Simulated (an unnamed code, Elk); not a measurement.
# CdTe: levels along high-symmetry lines

```xyz
4
Lattice="4.6333 0.0000 0.0000 -2.3166 4.0125 0.0000 0.0000 0.0000 7.6024" Properties=species:S:1:pos:R:3 pbc="T T T"
Cd    0.0000    2.6750    0.0028
Cd    2.3166    1.3375    3.8040
Te    0.0000    2.6750    2.8481
Te    2.3166    1.3375    6.6494
```

Atom numbers follow the list: Cd1, Cd2, Te3, Te4.

Structure from Materials Project entry mp-12779 (possibly hypothetical), not relaxed further.

No spin–orbit coupling, which matters for the heavy atoms here.

These are results of Elk 11.2.3 with local patches, DFT, PBE, all-electron APW+lo, Dirac cores, scalar-relativistic bands, not measurements.

The runs use a Γ-centred 7×7×4 k mesh, Fermi–Dirac smearing of 0.0272 eV, R·Kmax = 8 on the mean sphere radius, lmax = 10, no spin polarisation; the unnamed code's LAPW agrees with Elk's plain run of this crystal within 0.15 eV in the gap (where the two part, Elk's levels and gaps are left out).

Points in fractions of the reciprocal vectors of this cell: Γ (0, 0, 0), M (0.5, 0, 0), K (0.333, 0.333, 0), A (0, 0, 0.5), L (0.5, 0, 0.5), H (0.333, 0.333, 0.5). The path joins them by straight lines in the order Γ–M–K–Γ–A–L–H–A–L; legs that retrace an earlier one aren't tabulated. Energies are in eV from the top of the valence band.

Question: List the levels at Γ between -14 and 8 eV.

Answer: -10.99, -10.62, -8.17, -8.16 (×2), -8.12 (×2), -7.95 (×2), -7.92 (×2), -7.61, -4.24, -0.74 (×2), -0.07, 0.00 (×2), 0.68, 1.62, 4.56 (×2), 4.77, 5.70 (×2), 7.34, 7.52, 7.83 (×2).

Question: List the levels at A between -14 and 8 eV.

Answer: -10.80 (×2), -8.14 (×4), -7.99 (×2), -7.93 (×4), -2.66 (×2), -0.40 (×4), 1.97 (×2), 5.00 (×4), 5.20 (×2).

Question: List the levels at L between -14 and 8 eV.

Answer: -10.56 (×2), -8.09 (×2), -8.07 (×2), -7.97 (×2), -7.92 (×2), -7.56 (×2), -4.17 (×2), -1.35 (×2), -1.29 (×2), 2.25 (×2), 3.86 (×2), 6.67 (×2), 7.12 (×2).

Question: What is the band gap?

Answer: 0.68 eV, direct at Γ.

Question: What is the character of the state at the top of the valence band on the path?

Answer: Te p 53 %, Cd d 7 %, Cd p 2 % inside the spheres, with 38 % between them (or in higher l).

Question: What is the character of the state at the bottom of the conduction band on the path?

Answer: Cd s 33 %, Te s 24 % inside the spheres, with 43 % between them (or in higher l).

Wall times with 4 atoms in the input: unnamed code, 3.1 min on one thread (processor not recorded). The unnamed code was a development build.
